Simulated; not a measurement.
# GdRh: energy and pressure over a range of volumes

An exercise on one series of results from a longer session: the logs are not shown, and one member is left open.

Program: an electronic-structure code. Level of theory: DFT PBE, scalar-relativistic. These are calculated values, not measurements.

## The structure to begin with

It takes space group Pm-3m (No. 221, cubic). The conventional cell has a = 3.435 Å, b = 3.435 Å, c = 3.435 Å, α = 90.00°, β = 90.00°, γ = 90.00°. Gd (site symmetry m-3m) is surrounded by 8 Rh at 2.97 Å. Rh (site symmetry m-3m) is surrounded by 8 Gd at 2.97 Å.

Structure file:

```
Gd Rh
1.0
     3.43500    0.00000    0.00000
     0.00000    3.43500    0.00000
     0.00000    0.00000    3.43500
Gd Rh
1 1
Direct
  0.00000 0.00000 0.00000
  0.50000 0.50000 0.50000
```

The cell is a deposited one (Crystallography Open Database entry 1523669); the temperature and pressure of the measurement aren't taken into account, and nothing was relaxed.

Atoms are numbered in the order of the input: Gd1, Rh2.

Set-up of the first run:

Input file input.yaml:

```yaml
crystal:
  lattice:
    - [3.3654747873, 0.0, 0.0]
    - [0.0, 3.3654747873, 0.0]
    - [0.0, 0.0, 3.3654747873]
  atoms:
    - { symbol: Gd, position: [0.0, 0.0, 0.0], spin: 7.0 }
    - { symbol: Rh, position: [0.5, 0.5, 0.5] }
magnetization:
  spin_polarized: true
kpoints:
  mp_grid: { grid: [10, 10, 10] }
scf:
  occupations: { method: fermi_dirac, width: 0.05 }
hamiltonian:
  xc: pbe
  pseudopotentials: { kind: all_electron, lapw: { basis_error: 0.001 } }
output:
  forces: true
  stress: true
  eigenvalues: true
```

Started as:

```sh
$ dft run input.yaml --threads 1 --pin off --max-ram 3072MiB --backend cpu --events-out ev --progress --plain --runs-dir out
```

Among the steps run: Volume × 0.9405, LAPW; Volume × 0.9405, PAW; Volume × 0.9405, crystal datasets; Volume × 0.98, LAPW; Volume × 0.98, PAW; Volume × 1.02, LAPW; Volume × 1.02, PAW; Volume × 1.06, LAPW; Volume × 1.06, PAW; Volume × 1.06, crystal datasets.

One table of the session follows, with a row left open; its other results are not shown here.

It belongs to the step «The equation of state». 

| method | volume (Å³/atom) | pressure (GPa) | moment Gd1 (μB) | moment Rh2 (μB) |
| --- | --- | --- | --- | --- |
| LAPW | 19.059 | 10.64 | 7.00 | -0.08 |
| LAPW | 19.860 | 5.06 | 7.01 | -0.09 |
| LAPW | 20.265 | ? | ? | ? |
| LAPW | 20.670 | 0.49 | 7.02 | -0.10 |
| LAPW | 21.481 | -3.22 | 7.03 | -0.12 |
| PAW | 19.059 | 10.64 | 6.95 | -0.09 |
| PAW | 19.860 | 5.07 | 6.96 | -0.10 |
| PAW | 20.265 | 2.66 | 6.96 | -0.10 |
| PAW | 20.670 | 0.49 | 6.97 | -0.11 |
| PAW | 21.481 | -3.22 | 6.98 | -0.12 |
| crystal datasets | 19.059 | 10.64 | 6.95 | -0.09 |
| crystal datasets | 20.265 | 2.66 | 6.96 | -0.11 |
| crystal datasets | 21.481 | -3.22 | 6.98 | -0.12 |

Estimate the missing values for LAPW, 20.265.

The run gave: pressure (GPa): 2.66; moment Gd1 (μB): 7.02; moment Rh2 (μB): -0.10.

To keep in mind: No U acts on the open f shell, so these are results of the method and may differ from the real material's. Warnings in the runs' records: gradients without spin orbit, crystal datasets made.

Run times: 13 timed runs behind this (inputs of 2 atoms) took 15 s to 1.9 min of wall time each (median 42 s), on one thread of Arm Neoverse V1. The hosts were shared, so the times are rough. The program was a development build.
